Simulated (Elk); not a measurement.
# Co L3-edge absorption of Co

```
Co
1.0
     0.00000    1.79570    1.79570
     1.79570    0.00000    1.79570
     1.79570    1.79570    0.00000
Co
1
Direct
  0.00000 0.00000 0.00000
```

The cell comes from COD entry 9012936, which wasn't checked; take it as a given geometry. It was measured hot, at 1300 K.

Runs of this kind can end on a higher state of the open shell or of the magnetic order, so this needn't be the ground state of the method.

Method: DFT, PBE, all-electron APW+lo, Dirac cores, scalar-relativistic bands with second-variational spin-orbit coupling (Elk 11.2.3 with local patches).

Numerical set-up: a Γ-centred 14×14×14 k mesh, Fermi–Dirac smearing of 0.272 eV, R·Kmax = 8 on the mean sphere radius, lmax = 10, spin-polarised from start moments Co up, magnetisation along z, ending with a spin moment of 1.58 μB in the cell; no run of a second program bears this one out, and levels, gaps and moments can depend on Elk's basis and start; second-variational spin–orbit splittings of p shells run somewhat low.

The Co 2p shell is put among the bands by a local orbital, and Im ε is summed over dipole transitions between independent particles: no core hole and no many-body shifts, Lorentzian width 0.27 eV, then smoothed by a Gaussian of σ = 0.45 eV. The mean is that of the xx, yy and zz components. Energies count from the threshold (the core level to the lowest empty state), 757 eV on the Kohn–Sham scale; measured edges lie higher. Transitions from the deeper spin–orbit partner start 14.9 eV higher and lie outside the range shown. Heights depend on the basis, and the smearing of the occupations adds weight just under the threshold. Peak positions grow less certain, by 1 to 2 eV, past some 12 eV over an onset, and fine ripples come from the finite k mesh.

Intensity scaled to 100 at the maximum of the mean:

```json
{"E − threshold (eV)": "-1.5", "mean": "7"}
{"E − threshold (eV)": "-0.6", "mean": "26"}
{"E − threshold (eV)": "0.3", "mean": "75"}
{"E − threshold (eV)": "1.2", "mean": "97"}
{"E − threshold (eV)": "2.0", "mean": "49"}
{"E − threshold (eV)": "2.9", "mean": "26"}
{"E − threshold (eV)": "3.8", "mean": "18"}
{"E − threshold (eV)": "4.7", "mean": "13"}
{"E − threshold (eV)": "5.5", "mean": "11"}
{"E − threshold (eV)": "6.4", "mean": "12"}
{"E − threshold (eV)": "7.3", "mean": "16"}
{"E − threshold (eV)": "8.2", "mean": "13"}
{"E − threshold (eV)": "9.0", "mean": "13"}
{"E − threshold (eV)": "9.9", "mean": "14"}
{"E − threshold (eV)": "10.8", "mean": "15"}
{"E − threshold (eV)": "11.7", "mean": "15"}
{"E − threshold (eV)": "12.5", "mean": "15"}
{"E − threshold (eV)": "13.4", "mean": "16"}
```

(1) List the distinct peaks of the mean spectrum (prominence of 5 units or more within this range), on the full energy grid.

Answers

(1) 1.0 eV (100).

Time and hardware: the Elk run behind this took 18 min of wall time on one thread (processor not recorded).
